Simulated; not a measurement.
# Al4C3: the cell at several levels of theory

Aim: relax Al4C3 (database structure) with PBE and r2SCAN and see how far the functionals disagree on the cell.

The runs shown are made with an electronic-structure code. PAW datasets, plane waves, zero pressure. The values are computed, spin-unpolarised, and not measurements.

### Step 1. The cell

The symmetry is R-3m (No. 166, trigonal); conventional cell a = 3.333 Å, c = 24.916 Å, 11.41 Å³ an atom. Near Al stand 4 C at 1.95–2.16 Å; near Al stand 4 C at 1.91–2.17 Å; near C stand 5 Al at 1.91–2.16 Å; near C stand 6 Al at 2.17 Å.

As a file:

```cif
data_structure
_symmetry_space_group_name_H-M 'R-3m:H'
_symmetry_Int_Tables_number 166
_cell_length_a 3.3330
_cell_length_b 3.3330
_cell_length_c 24.9156
_cell_angle_alpha 90.000
_cell_angle_beta 90.000
_cell_angle_gamma 120.000
_cell_volume 239.71
loop_
_atom_site_label
_atom_site_type_symbol
_atom_site_symmetry_multiplicity
_atom_site_Wyckoff_symbol
_atom_site_fract_x
_atom_site_fract_y
_atom_site_fract_z
_atom_site_occupancy
Al1 Al 6 c 0.66667 0.33333 0.20321 1
Al2 Al 6 c 0.66667 0.33333 0.03982 1
C1 C 6 c 0.66667 0.33333 0.11661 1
C2 C 3 a 0.00000 0.00000 0.00000 1
```

### Step 2. PBE: cell and atoms

Input file input.yaml:

```yaml
crystal:
  lattice:
    - [1.6665159717, 0.9621634449, 8.3052085563]
    - [-1.6665159717, 0.9621634449, 8.3052085563]
    - [0.0, -1.9243268897, 8.3052085563]
  atoms:
    - { symbol: Al, position: [0.86987806, 0.86987806, 0.86987806] }
    - { symbol: Al, position: [0.13012194, 0.13012194, 0.13012194] }
    - { symbol: Al, position: [0.7064868, 0.7064868, 0.7064868] }
    - { symbol: Al, position: [0.2935132, 0.2935132, 0.2935132] }
    - { symbol: C, position: [0.78327526, 0.78327526, 0.78327526] }
    - { symbol: C, position: [0.21672474, 0.21672474, 0.21672474] }
    - { symbol: C, position: [0.0, 0.0, 0.0] }
kpoints:
  mp_grid: { grid: [8, 8, 8] }
hamiltonian:
  xc: pbe
scf:
  occupations: { method: fermi_dirac, width: 0.02 }
relax:
  f_tol: 0.005
  cell: {}
```

Run with:

```bash
$ dft run input.yaml --threads 4 --pin off --max-ram 5529MiB --backend cpu --events-out ev --progress --plain --runs-dir out
```

Standard output:

```text
Warning: RAYON_NUM_THREADS=4 ignored (pool sized by the plan → 4); use --threads N
basis.fft_grid_basis auto: the FFT boxes are laid along the combinations [[1, 0, -1], [0, 1, -1], [0, 0, 1]] of the cell's own vectors, 3.333, 3.333 and 8.525 Å long. The dense box has 24×24×60 points. Along the cell's own vectors, as sized, it would have 60×60×60, 6.25 times as many. Of the 12 symmetry operations that the crystal satisfies within crystal.symmetry.tolerance (time reversal apart; of a slab, those that keep its plane) the dense box along the cell's own vectors carries 12, and the one as laid loses 8 of those. basis.fft_grid_basis: typed keeps the cell's own vectors: state it where this run's energies or levels are differenced outside the engine with another run's, or held beside a run that keeps those vectors.
Engine: dft, aarch64-unknown-linux-gnu
Pseudopotentials: kind: paw
Pseudopotential: Al, paw, valence charge 3, recommended cutoff 420 eV (normal), Al.paw
Pseudopotential: C, paw, valence charge 4, recommended cutoff 420 eV (normal), C.paw
Functional definition: PBE
  parameter kappa = 0.804
  parameter beta = 0.06672455060314922
  exchange = pbe_x(kappa = kappa, mu = beta*pi^2/3)
  correlation = pbe_c(beta = beta)
Crystal: 7 atoms, lattice volume = 79.902 Å³
Basis set: ecut = 420 eV, 1569 PW (Γ), FFT grids on a1−a3, a2−a3, a3, exchange–correlation on 48×48×120 points (8 copies of the dense FFT grid, shifted against one another)
Bands: 19, of which v1, the nominal top of the filled ones, is band 12 counted from 1 (11 counted from 0)
Symmetry: 12 space group operations
Space group: R-3m (ITA 166), of the structure as read, at distance tolerance 4.3e-5 Å
k-points: 65 of 512
Non-local potential: Al, projectors of the file, l = 0: 2, l = 1: 2, l = 2: 1
Non-local potential: C, projectors of the file, l = 0: 2, l = 1: 2, l = 2: 1
PAW form: soft (Blöchl's): semilocal exchange-correlation on the pseudo side does not see the compensation charge
PAW one-centre angular grid: Al, 110 points (default); XC on 64 Gauss nodes
PAW one-centre angular grid: C, 110 points (default); XC on 64 Gauss nodes
Initial density: superposition of atomic densities (neutral atoms: chi_scale 0, normalization atom), corrected by the library's trained network
Initial wavefunctions: pseudopotential atomic-orbital guess
Functional: x = pbe(κ = 0.804, μ = 0.2195149727645171), c = pbe(β = 0.06672455060314922)
SCF iter   1: F=—  HF=-2903.452481 eV  |F-HF|=—  |Δ(HF+E_count)|=         —  Δρ=1.62e-3  dr2=1.37e-3  ethr=1.77e-3  ⟨swp⟩=6.5  Hψ=7408  notcnv=0  defer=5
preconditioner: auto → none  [insulator: Δε(μ)=1.340 eV  Ē_g=10.413 eV  σ=0.020 eV  W_gap=1.00  n_scr=10 (ndim 8)  ℏωp=20.4 eV  f_vac=0.000  D(μ)=0.00/eV (n_scr^D=0)  ε∞_Penn≈4.8]
SCF iter   2: F=—  HF=-2903.452931 eV  |F-HF|=—  |Δ(HF+E_count)|=   4.50e-4  Δρ=7.73e-4  dr2=3.49e-4  ethr=5.71e-6  ⟨swp⟩=2.0  Hψ=2720  notcnv=0  defer=109
SCF iter   3: F=—  HF=-2903.453184 eV  |F-HF|=—  |Δ(HF+E_count)|=   2.52e-4  Δρ=2.18e-4  dr2=1.55e-4  ethr=1.45e-6  ⟨swp⟩=2.1  Hψ=1650  notcnv=0  defer=109
SCF iter   4: F=—  HF=-2903.453157 eV  |F-HF|=—  |Δ(HF+E_count)|=   2.68e-5  Δρ=6.97e-5  dr2=3.82e-6  ethr=6.44e-7  ⟨swp⟩=2.1  Hψ=1572  notcnv=0  defer=109
SCF iter   5: F=—  HF=-2903.453020 eV  |F-HF|=—  |Δ(HF+E_count)|=   1.37e-4  Δρ=2.48e-5  dr2=5.20e-7  ethr=1.59e-8  ⟨swp⟩=2.0  Hψ=1829  notcnv=0  defer=109
SCF iter   6: F=-2903.453020 eV  HF=-2903.453020 eV  |F-HF|=9.00e-9  |Δ(HF+E_count)|=   6.92e-8  Δρ=5.37e-6  dr2=2.02e-8  ethr=4.17e-10  ⟨swp⟩=4.1  Hψ=3831  notcnv=0
SCF 1 converged in 6 iterations: F = -2903.453020 eV  dr2 = 2.02e-8
relax step   1: F+E_penalty+E_count = -2903.45302003 eV  Δ(F+E_penalty+E_count) = +0.000e0 eV  max|allowed force component| = 9.024e-2 eV/Å  Δτ_max = 0.0000 Å  P = +3.542 GPa  Ω = 79.902 Å³  (6 SCF iters, dr2 threshold 1.00e-7 eV, accepted)
Crystal: 7 atoms, lattice volume = 80.866 Å³
Basis set: ecut = 420 eV, 1599 PW (Γ), FFT grids on a1−a3, a2−a3, a3, exchange–correlation on 48×48×120 points (8 copies of the dense FFT grid, shifted against one another)
Initial density: handed on by an earlier stage of this run
Initial wavefunctions: those handed on with the density
iter 1 solved again at ethr=3.29e-5 eV; its pass at ethr=3.10e-3 eV (dr2=7.90e-3 eV) is discarded
SCF iter   1: F=—  HF=-2903.469296 eV  |F-HF|=—  |Δ(HF+E_count)|=         —  Δρ=2.48e-3  dr2=8.36e-3  ethr=3.29e-5  ⟨swp⟩=2.0  Hψ=6940  notcnv=0
preconditioner: auto → none  [insulator: Δε(μ)=1.284 eV  Ē_g=10.311 eV  σ=0.020 eV  W_gap=1.00  n_scr=16 (ndim 8)  ℏωp=20.2 eV  f_vac=0.000  D(μ)=0.00/eV (n_scr^D=0)  ε∞_Penn≈4.8]
SCF iter   2: F=—  HF=-2903.467030 eV  |F-HF|=—  |Δ(HF+E_count)|=   2.27e-3  Δρ=4.07e-4  dr2=2.18e-4  ethr=3.29e-5  ⟨swp⟩=2.6  Hψ=2303  notcnv=0
SCF iter   3: F=—  HF=-2903.466840 eV  |F-HF|=—  |Δ(HF+E_count)|=   1.90e-4  Δρ=1.49e-4  dr2=3.31e-5  ethr=9.09e-7  ⟨swp⟩=2.0  Hψ=1812  notcnv=0
SCF iter   4: F=—  HF=-2903.466831 eV  |F-HF|=—  |Δ(HF+E_count)|=   8.74e-6  Δρ=6.26e-5  dr2=5.68e-6  ethr=1.38e-7  ⟨swp⟩=2.0  Hψ=1726  notcnv=0
iter 5 did not close the SCF: its close was put off for the readings that it lacked (scf_convergence_deferred on its scf_iter line)
SCF iter   5: F=-2903.466829 eV  HF=-2903.466829 eV  |F-HF|=8.78e-9  |Δ(HF+E_count)|=   1.48e-6  Δρ=1.17e-5  dr2=9.13e-8  ethr=2.37e-8  ⟨swp⟩=2.4  Hψ=1722  notcnv=0
SCF iter   6: F=-2903.466829 eV  HF=-2903.466829 eV  |F-HF|=9.40e-10  |Δ(HF+E_count)|=   1.85e-8  Δρ=2.25e-6  dr2=2.91e-9  ethr=3.80e-10  ⟨swp⟩=1.2  Hψ=3563  notcnv=0
SCF 2 converged in 6 iterations: F = -2903.466829 eV  dr2 = 2.91e-9
relax step   2: F+E_penalty+E_count = -2903.46682942 eV  Δ(F+E_penalty+E_count) = -1.381e-2 eV  max|allowed force component| = 6.409e-2 eV/Å  Δτ_max = 0.0031 Å  P = +1.498 GPa  Ω = 80.866 Å³  energy of the carried Pulay correction = -1.374e-3 eV  (6 SCF iters, dr2 threshold 7.00e-7 eV, accepted)
Crystal: 7 atoms, lattice volume = 81.604 Å³
Basis set: ecut = 420 eV, 1617 PW (Γ), FFT grids on a1−a3, a2−a3, a3, exchange–correlation on 48×48×120 points (8 copies of the dense FFT grid, shifted against one another)
iter 1 solved again at ethr=2.35e-5 eV; its pass at ethr=3.10e-3 eV (dr2=5.63e-3 eV) is discarded
SCF iter   1: F=—  HF=-2903.471104 eV  |F-HF|=—  |Δ(HF+E_count)|=         —  Δρ=2.09e-3  dr2=6.02e-3  ethr=2.35e-5  ⟨swp⟩=2.0  Hψ=6905  notcnv=0
preconditioner: auto → none  [insulator: Δε(μ)=1.272 eV  Ē_g=10.253 eV  σ=0.020 eV  W_gap=1.00  n_scr=16 (ndim 8)  ℏωp=20.1 eV  f_vac=0.000  D(μ)=0.00/eV (n_scr^D=0)  ε∞_Penn≈4.9]
SCF iter   2: F=—  HF=-2903.469524 eV  |F-HF|=—  |Δ(HF+E_count)|=   1.58e-3  Δρ=3.48e-4  dr2=2.12e-4  ethr=2.35e-5  ⟨swp⟩=2.6  Hψ=2299  notcnv=0
SCF iter   3: F=—  HF=-2903.469330 eV  |F-HF|=—  |Δ(HF+E_count)|=   1.94e-4  Δρ=1.54e-4  dr2=3.47e-5  ethr=8.83e-7  ⟨swp⟩=2.0  Hψ=1774  notcnv=0
SCF iter   4: F=—  HF=-2903.469320 eV  |F-HF|=—  |Δ(HF+E_count)|=   9.57e-6  Δρ=6.08e-5  dr2=2.93e-6  ethr=1.44e-7  ⟨swp⟩=2.1  Hψ=1712  notcnv=0
iter 5 did not close the SCF: its close was put off for the readings that it lacked (scf_convergence_deferred on its scf_iter line)
SCF iter   5: F=-2903.469319 eV  HF=-2903.469319 eV  |F-HF|=1.31e-8  |Δ(HF+E_count)|=   7.69e-7  Δρ=8.33e-6  dr2=3.25e-8  ethr=1.22e-8  ⟨swp⟩=2.7  Hψ=1852  notcnv=0
SCF iter   6: F=-2903.469319 eV  HF=-2903.469319 eV  |F-HF|=8.78e-10  |Δ(HF+E_count)|=   1.62e-8  Δρ=1.56e-6  dr2=1.22e-9  ethr=1.35e-10  ⟨swp⟩=1.2  Hψ=3673  notcnv=0
SCF 3 converged in 6 iterations: F = -2903.469319 eV  dr2 = 1.22e-9
relax step   3: F+E_penalty+E_count = -2903.46931936 eV  Δ(F+E_penalty+E_count) = -2.490e-3 eV  max|allowed force component| = 5.862e-2 eV/Å  Δτ_max = 0.0043 Å  P = -0.042 GPa  Ω = 81.604 Å³  energy of the carried Pulay correction = -2.418e-3 eV  (6 SCF iters, dr2 threshold 7.00e-7 eV, accepted)
[... 13 lines left out ...]
relax step   4: F+E_penalty+E_count = -2903.46947894 eV  Δ(F+E_penalty+E_count) = -1.596e-4 eV  max|allowed force component| = 3.034e-2 eV/Å  Δτ_max = 0.0035 Å  P = -0.084 GPa  Ω = 81.641 Å³  energy of the carried Pulay correction = -2.469e-3 eV  (6 SCF iters, dr2 threshold 2.15e-7 eV, accepted)
[... 11 lines left out ...]
relax step   5: F+E_penalty+E_count = -2903.46962280 eV  Δ(F+E_penalty+E_count) = -1.439e-4 eV  max|allowed force component| = 5.334e-3 eV/Å  Δτ_max = 0.0014 Å  P = -0.001 GPa  Ω = 81.594 Å³  energy of the carried Pulay correction = -2.403e-3 eV  (6 SCF iters, dr2 threshold 5.75e-8 eV, accepted)
[... 12 lines left out ...]
relax step   6: F+E_penalty+E_count = -2903.46962533 eV  Δ(F+E_penalty+E_count) = -2.536e-6 eV  max|allowed force component| = 1.059e-3 eV/Å  Δτ_max = 0.0002 Å  P = +0.000 GPa  Ω = 81.593 Å³  energy of the carried Pulay correction = -2.402e-3 eV  (6 SCF iters, dr2 threshold 1.78e-9 eV, accepted)
[... 9 lines left out ...]
relax step   7: F+E_penalty+E_count = -2903.47230285 eV  Δ(F+E_penalty+E_count) = -2.678e-3 eV  max|allowed force component| = 6.502e-4 eV/Å  Δτ_max = 0.0000 Å  P = +0.052 GPa  Ω = 81.593 Å³  stress off target by 5.28e-2 GPa  SCF on the basis re-selected at this cell (its energy is not comparable with the rows above)  (6 SCF iters)
[... 13 lines left out ...]
relax step   8: F+E_penalty+E_count = -2903.47227053 eV  Δ(F+E_penalty+E_count) = +3.232e-5 eV  max|allowed force component| = 5.448e-5 eV/Å  Δτ_max = 0.0000 Å  P = +0.001 GPa  Ω = 81.619 Å³  energy of the carried Pulay correction = -3.669e-5 eV  (6 SCF iters, dr2 threshold 6.98e-9 eV, accepted)
iter 1 solved again at ethr=8.45e-8 eV; its pass at ethr=3.10e-3 eV (dr2=2.03e-5 eV) is discarded
SCF iter   1: F=—  HF=-2903.472442 eV  |F-HF|=—  |Δ(HF+E_count)|=         —  Δρ=6.51e-6  dr2=3.14e-8  ethr=8.45e-8  ⟨swp⟩=3.0  Hψ=11122  notcnv=0
preconditioner: auto → none  [insulator: Δε(μ)=1.328 eV  Ē_g=10.267 eV  σ=0.020 eV  W_gap=1.00  n_scr=16 (ndim 8)  ℏωp=20.1 eV  f_vac=0.000  D(μ)=0.00/eV (n_scr^D=0)  ε∞_Penn≈4.8]
SCF iter   2: F=—  HF=-2903.472318 eV  |F-HF|=—  |Δ(HF+E_count)|=   1.25e-4  Δρ=4.26e-6  dr2=3.52e-8  ethr=1.31e-10  ⟨swp⟩=3.0  Hψ=2429  notcnv=0
SCF iter   3: F=—  HF=-2903.472318 eV  |F-HF|=—  |Δ(HF+E_count)|=   6.92e-9  Δρ=2.57e-6  dr2=5.31e-9  ethr=1.31e-10  ⟨swp⟩=2.3  Hψ=1770  notcnv=0
SCF iter   4: F=—  HF=-2903.472318 eV  |F-HF|=—  |Δ(HF+E_count)|=  2.37e-10  Δρ=1.81e-6  dr2=2.45e-9  ethr=2.21e-11  ⟨swp⟩=1.0  Hψ=1235  notcnv=0
SCF iter   5: F=—  HF=-2903.472318 eV  |F-HF|=—  |Δ(HF+E_count)|=  1.05e-11  Δρ=3.49e-7  dr2=7.36e-11  ethr=1.02e-11  ⟨swp⟩=2.5  Hψ=1779  notcnv=0
SCF iter   6: F=-2903.472318 eV  HF=-2903.472318 eV  |F-HF|=9.09e-13  |Δ(HF+E_count)|=  6.82e-12  Δρ=8.09e-8  dr2=3.73e-12  ethr=1.00e-12  ⟨swp⟩=4.0  Hψ=3566  notcnv=0
SCF 9 converged in 6 iterations: F = -2903.472318 eV  dr2 = 3.73e-12
relax step   9: F+E_penalty+E_count = -2903.47231754 eV  Δ(F+E_penalty+E_count) = -4.700e-5 eV  max|allowed force component| = 4.510e-5 eV/Å  Δτ_max = 0.0000 Å  P = +0.001 GPa  Ω = 81.619 Å³  stress off target by 1.70e-3 GPa  SCF on the basis re-selected at this cell (its energy is not comparable with the rows above)  (6 SCF iters)
basis re-selected at this cell: Δ(F+E_penalty+E_count) = -4.700e-5 eV, ΔP = +0.000 GPa vs the last step (what re-selecting the basis moved, of the pressure what is left beyond the Pulay correction that the steps carried, after the strain that the cell walked since its last selection, with what the two solves' SCF thresholds leave and, on support functions, any second-order correction that the steps lacked; it is no measure of the basis error at this ecutwfc). This SCF's stress stands 1.70e-3 GPa from its target on what of the cell is left free (relax.cell.stress_tol is 5.00e-2 GPa) and its largest allowed force component is 4.51e-5 eV/Å (relax.f_tol is 5.00e-3 eV/Å): within both
SCF converged after 6 iterations
Free energy (F): -2903.472318 eV
Harris-Foulkes:  -2903.472318 eV  (|F-HF|=9.09e-13)
Internal energy: -2903.472318 eV  (E = F + TS)
E sigma→0 (E₀):  -2903.472318 eV
Fermi energy:    8.657008 eV
--- Per-component energies (eV) ---
  E_band       = 67.254348
  E_kinetic    = 368.815592
  E_local      = -325.706006  (includes V_loc(G=0)·N_el)
  E_nonlocal   = 119.729178
  E_hartree    = 119.495379
  E_xc         = -307.565640
  E_vxc        = -300.389059  (∫ρ·V_xc dr)
  E_paw        = -2167.000446  (= ΣΔE_a)
  E_vpaw       = -34.186126  (= ΣTr[D̂ρ^β])
  E_aug_tail   = 0.000011  (compensation charges beyond the density's cutoff)
  E_ewald      = -711.240386
  E_smearing   = -0.000000  (= −TS)
  E_closure    = -0.000000  (closes the sum)
  Σ components = -2903.472318   (vs F -2903.472318, Δ=0.00e0)
--- Forces (eV/Å), atoms counted from 1 ---
  atom   1  Al    -0.00000000    -0.00000000     0.00004510
  atom   2  Al     0.00000000     0.00000000    -0.00004510
  atom   3  Al    -0.00000000     0.00000000     0.00001748
  atom   4  Al     0.00000000    -0.00000000    -0.00001748
  atom   5  C      0.00000000     0.00000000     0.00003481
  atom   6  C      0.00000000    -0.00000000    -0.00003481
  atom   7  C     -0.00000000    -0.00000000    -0.00000000
  max |Σ_I F_I| component: 8.67e-19 eV/Å
--- Stress (GPa, compression-positive) ---
        0.000844       0.000000       0.000000
        0.000000       0.000844       0.000000
        0.000000       0.000000       0.001697
  P = ⅓ Tr σ = 0.0011 GPa (0.011 kbar)
--- Relaxed structure (7 steps of the walk, 7 accepted, 2 SCFs on fresh bases) ---
  F+E_penalty+E_count = -2903.47231754 eV   max|allowed force component| = 4.510e-5 eV/Å   (the final SCF, on the basis selected at the relaxed cell)
  cell:  # Å, volume = 81.6191 Å³
    - [1.677376409272, 0.9684337214423208, 8.374139800066137]
    - [-1.677376409272, 0.9684337214423208, 8.374139800066137]
    - [4.044567125862598e-34, -1.9368674428342267, 8.374139800071967]
  atoms:
    - { symbol: Al, position: [0.8701141687258327, 0.8701141687258327, 0.8701141687258327] }
    - { symbol: Al, position: [0.12988583127416736, 0.12988583127416736, 0.12988583127416742] }
    - { symbol: Al, position: [0.7065238367232125, 0.7065238367232125, 0.7065238367232127] }
    - { symbol: Al, position: [0.29347616327678705, 0.29347616327678705, 0.29347616327678705] }
    - { symbol: C, position: [0.7832476019430883, 0.7832476019430883, 0.7832476019430885] }
    - { symbol: C, position: [0.21675239805691157, 0.21675239805691157, 0.2167523980569116] }
    - { symbol: C, position: [3.7298527444565696e-21, 3.7298527444561626e-21, 3.7298527448753766e-21] }
```

Wall time 11 s (4 threads of Arm Neoverse V1, shared host); peak memory 0.42 GiB.

Ionic steps:

| step | energy change (meV/atom) | largest force (eV/Å) | pressure (GPa) | volume (Å³/atom) |
| --- | --- | --- | --- | --- |
| 1 | 0.0 | 0.0902 | 3.54 | 11.415 |
| 2 | -2.0 | 0.0641 | 1.50 | 11.552 |
| 3 | -2.3 | 0.0586 | -0.04 | 11.658 |
| 4 | -2.4 | 0.0303 | -0.08 | 11.663 |
| 5 | -2.4 | 0.0053 | 0.00 | 11.656 |
| 6 | -2.4 | 0.0011 | 0.00 | 11.656 |
| 7 | -2.8 | 0.0006 | 0.05 | 11.656 |
| 8 | -2.8 | 0.0001 | 0.00 | 11.660 |
| 9 | -2.8 | 0.0000 | 0.00 | 11.660 |

Step 7 solves the same cell on a plane-wave basis chosen anew, so the energy can jump there without a move.

The table lists every geometry solved, with passes on a fresh basis, whose energies don't compare exactly with the rows above.

|  | before | after | change |
| --- | --- | --- | --- |
| a (Å) | 3.333 | 3.355 | +0.65 % |
| c (Å) | 24.916 | 25.122 | +0.83 % |
| volume (Å³/atom) | 11.415 | 11.660 | +2.15 % |
| shortest distance (Å) | 1.913 | 1.927 | +0.75 % |
| space group | R-3m | R-3m | same |

[end of part 1 of 2]
